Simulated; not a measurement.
# SrCa₃Sn₄O₁₂ — ⁸⁷Sr nuclear quadrupole resonance

Cell: a Materials Project structure (computed, not necessarily an observed phase), atoms as given.

```cif
data_SrCa3Sn4O12
_symmetry_space_group_name_H-M 'Pm'
_symmetry_Int_Tables_number 6
_cell_length_a 5.6383
_cell_length_b 8.0507
_cell_length_c 5.7684
_cell_angle_alpha 90.000
_cell_angle_beta 90.026
_cell_angle_gamma 90.000
loop_
_atom_site_label
_atom_site_type_symbol
_atom_site_symmetry_multiplicity
_atom_site_Wyckoff_symbol
_atom_site_fract_x
_atom_site_fract_y
_atom_site_fract_z
Sr Sr 1 a 0.4891 0.0000 0.5422
Ca2 Ca 1 a 0.0135 0.0000 0.0503
Ca3 Ca 1 b 0.5106 0.5000 0.4478
Ca4 Ca 1 b 0.9906 0.5000 0.9526
Sn5 Sn 2 c 0.4996 0.2522 0.9987
Sn6 Sn 2 c 0.0003 0.7473 0.4999
O9 O 1 a 0.6026 0.0000 0.9780
O10 O 1 a 0.9188 0.0000 0.4600
O11 O 1 b 0.3979 0.5000 0.0373
O12 O 1 b 0.1041 0.5000 0.5423
O13 O 2 c 0.1953 0.1993 0.8012
O14 O 2 c 0.2949 0.7944 0.2915
O15 O 2 c 0.7986 0.6946 0.2032
O16 O 2 c 0.6977 0.3047 0.7003
```

One atom of each set is listed.

Level of theory: DFT, r2SCAN, plane waves and PAW, scalar-relativistic, 500 eV cutoff, Γ-centred 4×3×4 k-points, Fermi–Dirac smearing 0.02 eV.

⁸⁷Sr: I = 9/2, Q = 305.0 mb (year-2017 value). Static lattice, zero field.

**Question.** Predict the zero-field ⁸⁷Sr lines of each site.

**Answer.** For I = 9/2 and η = 0 the lines are |C_Q|/24 times 1, 2, 3 and 4; η shifts the lowest up most. At large η the states mix, and weaker lines appear at sums of the main ones; lines under 5 % of the strongest are left out.

| site | atoms | V_zz (10²¹ V/m²) | C_Q (MHz) | η | line frequencies (MHz) |
| --- | --- | --- | --- | --- | --- |
| Sr | 1 | -5.31 | -39.1 | 0.35 | 2.85, 3.03, 4.78, 5.88, 6.46 |

At this cell the r2SCAN pressure is -6 GPa, so with r2SCAN the cell would shrink if it were relaxed. The entry's cell may itself be off. Without spin–orbit coupling (the program notes it for Sr) the gradients can shift by some per cent, and by up to a factor of two, as the program warns.

The run behind this (20 atoms in its input) took 2.1 min of wall time on one thread of Intel Xeon Platinum 8375C (Ice Lake). Launch command: `dft run input.yaml --threads 1 --pin off --max-ram 2560MiB --backend cpu --events-out ev --progress --plain --runs-dir out`. The host was shared, so the time is rough. The program was a development build.
